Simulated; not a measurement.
Input and command of a calculation (plane waves; scalar-relativistic PAW potentials unless the input names others):

```yaml
crystal:
  lattice:
    - [-4.1058925323, 4.1058925323, 3.6951416169]
    - [4.1058925323, -4.1058925323, 3.6951416169]
    - [5.165877786, 5.165877786, -3.6951416169]
  atoms:
    - { symbol: Tl, position: [0.2693614212, 0.2693614212, 0.0387228424] }
    - { symbol: Tl, position: [0.7693614212, 0.7693614212, 0.0387228424] }
    - { symbol: In, position: [0.7300459938, 0.2300459938, 0.4748194864] }
    - { symbol: In, position: [0.2447734926, 0.7447734926, 0.4748194864] }
    - { symbol: Te, position: [0.6493027268, 0.1493027268, 0.7986054535] }
    - { symbol: Te, position: [0.1787805675, 0.3003072785, 0.479087846] }
    - { symbol: Te, position: [0.3382125577, 0.8382125577, 0.1764251153] }
    - { symbol: Te, position: [0.8003072785, 0.6787805675, 0.479087846] }
    - { symbol: Na, position: [0.1448545407, 0.6448545407, 0.7897090815] }
basis:
  ecutwfc: 420
kpoints:
  mp_grid: { grid: [6, 6, 6] }
hamiltonian:
  xc: pbe
  dispersion: d3bj
scf:
  occupations: { method: gaussian, width: 0.1 }
  lower_state_search: standard
  initial_density: { chi_scale: 0.1 }
output:
  forces: true
  eigenvalues: true
  stress: true
```

```bash
dft run input.yaml --threads 2 --pin off --max-ram 5120MiB --backend cpu --events-out ev --progress --plain --runs-dir out
```

Abridged log:
```
Pseudopotentials: kind: paw
Pseudopotential: Tl, paw, valence charge 13, recommended cutoff 420 eV (normal)
Pseudopotential: In, paw, valence charge 13, recommended cutoff 420 eV (normal)
Pseudopotential: Te, paw, valence charge 16, recommended cutoff 420 eV (normal)
Pseudopotential: Na, paw, valence charge 9, recommended cutoff 420 eV (normal)
Functional definition: PBE
Crystal: 9 atoms, lattice volume = 313.504 Å³
Basis set: ecut = 420 eV, 6147 PW (Γ), exchange–correlation on 96×96×120 points (8 copies of the dense FFT grid, shifted against one another)
Bands: 75, of which v1, the nominal top of the filled ones, is band 63 counted from 1 (62 counted from 0)
Symmetry: 4 space group operations
Space group: Fmm2 (ITA 42), of the structure as read, at distance tolerance 6.8e-5 Å
k-points: 46 of 216 (time reversal used)
Initial density: superposition of atomic densities (chi_scale 0.1, normalization cell, long waves kept (reshape's long-wave potential 0.07 eV rms))
Initial wavefunctions: pseudopotential atomic-orbital guess
Functional: x = pbe(κ = 0.804, μ = 0.21951497), c = pbe(β = 0.06672455)
SCF iter   1: F=—  HF=-63496.955791 eV  |F-HF|=—  |Δ(HF+E_count)|=         —  Δρ=2.49e-2  dr2=3.74e0  ethr=3.10e-3  ⟨swp⟩=7.6  Hψ=13734  notcnv=0
SCF iter   2: F=—  HF=-63496.482932 eV  |F-HF|=—  |Δ(HF+E_count)|=   4.73e-1  Δρ=1.89e-2  dr2=2.03e0  ethr=2.99e-3  ⟨swp⟩=3.4  Hψ=7627  notcnv=0  defer=206
SCF iter   3: F=—  HF=-63495.860524 eV  |F-HF|=—  |Δ(HF+E_count)|=   6.22e-1  Δρ=4.44e-3  dr2=1.21e-1  ethr=1.63e-3  ⟨swp⟩=3.4  Hψ=6857  notcnv=0  defer=206
SCF iter   4: F=—  HF=-63495.831261 eV  |F-HF|=—  |Δ(HF+E_count)|=   2.93e-2  Δρ=1.32e-3  dr2=6.89e-3  ethr=9.72e-5  ⟨swp⟩=2.0  Hψ=7100  notcnv=0  defer=221
SCF iter   5: F=—  HF=-63495.830050 eV  |F-HF|=—  |Δ(HF+E_count)|=   1.21e-3  Δρ=3.88e-4  dr2=7.05e-4  ethr=5.52e-6  ⟨swp⟩=2.0  Hψ=6106  notcnv=0  defer=221
SCF iter   6: F=—  HF=-63495.830067 eV  |F-HF|=—  |Δ(HF+E_count)|=   1.68e-5  Δρ=1.13e-4  dr2=7.25e-5  ethr=5.64e-7  ⟨swp⟩=2.0  Hψ=5146  notcnv=0  defer=221
SCF iter   7: F=—  HF=-63495.829919 eV  |F-HF|=—  |Δ(HF+E_count)|=   1.48e-4  Δρ=4.49e-5  dr2=1.05e-5  ethr=5.80e-8  ⟨swp⟩=2.0  Hψ=5681  notcnv=0  defer=221
SCF iter   8: F=—  HF=-63495.829918 eV  |F-HF|=—  |Δ(HF+E_count)|=   1.00e-6  Δρ=1.32e-5  dr2=7.49e-7  ethr=8.36e-9  ⟨swp⟩=2.0  Hψ=5661  notcnv=0  defer=221
SCF iter   9: F=-63495.829918 eV  HF=-63495.829918 eV  |F-HF|=3.50e-9  |Δ(HF+E_count)|=   2.59e-7  Δρ=4.12e-6  dr2=6.73e-8  ethr=8.00e-11  ⟨swp⟩=13.1  Hψ=17631  notcnv=0
WARN: dispersion: an atom stands within reach of a switch of its C6 between two reference coordination numbers of its element: through that C6 alone, e_disp changes by 0.025 eV or more while the distances to its neighbours run over a stretch of 0.05 Å that contains this geometry (sites counted from 0 in the run's list of atoms or, in a supercell that it derives, in that cell's: here a list of 9) — site 0 (Tl): coordination number 2.257 (about 1.92 to 2.59 with every neighbour 0.05 Å farther or nearer), switch near 2.436 between the references 1.930 (weight 0.81) and 2.942 (weight 0.19), e_disp ...
SCF 1 converged in 9 iterations: F = -63495.829918 eV  dr2 = 6.73e-8
SCF converged after 9 iterations
Free energy (F): -63495.829918 eV
Harris-Foulkes:  -63495.829918 eV  (|F-HF|=3.50e-9)
Internal energy: -63495.809375 eV  (E = F + TS)
E sigma→0 (E₀):  -63495.819646 eV
Entropy (-TS):   -0.020543 eV (-2.283 meV/atom)
Fermi energy:    7.480347 eV
  E_disp       = -2.925160  (pairwise vdW)
--- Forces (eV/Å), atoms counted from 1 ---
  atom   1  Tl    -0.01399955    -0.01399955     0.00000000
  atom   2  Tl    -0.01399955    -0.01399955     0.00000000
  atom   3  In     0.00776366     0.00776366     0.01116115
  atom   4  In     0.00776366     0.00776366    -0.01116115
  atom   5  Te    -0.00360151    -0.00360151     0.00000000
  atom   6  Te     0.01177886     0.00794368     0.00000000
  atom   7  Te    -0.00378681    -0.00378681     0.00000000
  atom   8  Te     0.00794368     0.01177886     0.00000000
  atom   9  Na     0.00023721     0.00023721     0.00000000
--- Stress (GPa, compression-positive) ---
        0.054576      -0.000506       0.000000
       -0.000506       0.054576       0.000000
        0.000000       0.000000       0.040225
  P = ⅓ Tr σ = 0.0498 GPa (0.498 kbar)
```

Apart from outputs, empty bands and the relaxation, which only the reference makes, the input differs from a reference run on usual settings in scf.lower_state_search: not typed → "standard"; scf.initial_density.chi_scale: not typed → 0.1. The reference, at the same geometry, ended its own course with pressure 0.05 GPa, largest force 0.020 eV/Å, no gap on the mesh. This run converged in 9 SCF iterations with an energy at zero smearing within 0.01 meV/atom of the reference's, pressure 0.05 GPa, largest force 0.020 eV/Å, no gap on the mesh.

The run took 49 s on 2 threads of Arm Neoverse V2 (shared host), peak memory 1.1 GiB.